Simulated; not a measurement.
YbS: the effect of functional

YbS:

```
Yb S
1.0
     0.00000    2.80014    2.80014
     2.80014    0.00000    2.80014
     2.80014    2.80014    0.00000
Yb S
1 1
Direct
  0.50000 0.50000 0.50000
  0.00000 0.00000 0.00000
```

The cell isn't the ideal one: volume scaled by 0.96.

Alike in all runs:

| Item | Value |
| --- | --- |
| Program | unnamed code |
| Task | single point |
| Potentials or basis | all-electron LAPW, scalar-relativistic |
| Cutoff | 236 eV (chosen from the basis error) |
| Basis error allowed | 0.001 eV/atom |
| k mesh | 8 × 8 × 8 |
| Occupations | fermi-dirac, width 0.05 eV |
| Spin | collinear spin, ferromagnetic start |
| Starting moments | [1.0, 0.0] μB |

```csv
functional,pressure (GPa)
LDA,-6.9
PBEsol,-4.4
r2SCAN,?
```

Question: What does the run with functional r2SCAN give?

Answer: Pressure -1.4 GPa.

Caveats: an open f shell can end in a state above the lowest; the starting moments weren't kept.

Time and hardware: 3 timed runs behind this (inputs of 2 atoms) needed 18 to 29 s of wall time each, on 2 threads of Intel Xeon Platinum 8375C (Ice Lake). The hosts were shared, so the times are rough. The program was a development build.
